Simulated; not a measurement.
# AlN (F-43m) under several functionals

Plane-wave DFT with scalar-relativistic PAW potentials. The same structure was relaxed (cell and atoms, symmetry kept) in separate runs at each level. This zinc-blende form isn't the usual stable structure of the compound. No spin polarisation.

| level | cutoff (eV) | k mesh | V (Å³/atom) | a (Å) | gap (eV) | B0 (GPa) |
| --- | --- | --- | --- | --- | --- | --- |
| LDA | 420 | 10×10×10 | 10.234 | 4.342 | 3.25 | – |
| r2SCAN | 500 | 10×10×10 | 10.430 | 4.370 | 3.94 | 210 |
| PBEsol | 420 | 10×10×10 | 10.484 | 4.377 | 3.19 | – |
| PBE | 420 | 10×10×10 | 10.671 | 4.403 | 3.31 | 193 |

Where does PBE+D3(BJ) (420 eV, k mesh 10×10×10) fall?

V (Å³/atom) 10.449, a (Å) 4.372, gap (eV) 3.32. Its volume is between those of r2SCAN and PBEsol. The usual order of volumes, LDA < PBEsol < PBE, holds here (10.234, 10.484, 10.671 Å³/atom). As a rule LDA overbinds; PBEsol, built on the gradient expansion of slowly varying densities, lies between LDA and PBE; PBE's stronger gradient term for exchange weakens bonds. Adding D3 to PBE changes the volume by -2.1 %; the term is attractive, so it pulls cells in. r2SCAN lies 2.3 % under PBE in volume. B0 goes from 210.3 to 192.6 GPa as the volume grows by 2.3 %; on one curve with B' = 3.9 the volume alone, B ∝ V^(−B'), would give 192.6 GPa, and the rest of the difference is the functional's own stiffness. Each gap belongs to its own cell, so it mixes the functional's effect with that of the volume; gaps are the least found on the k mesh or on a band path.

Time and hardware: 13 of the runs behind this (inputs of 2 atoms) took 0.61 to 9.6 s of wall time each (median 2 s), on 1 to 4 threads of various AMD EPYC, Arm Neoverse and Intel Xeon processors. Of these: PBEsol cell relaxation, 0.61 s on 4 threads; PBE cell relaxation, 9.6 s on one thread. This isn't a like-for-like benchmark. The hosts were shared, so the times are rough. The program was a development build.
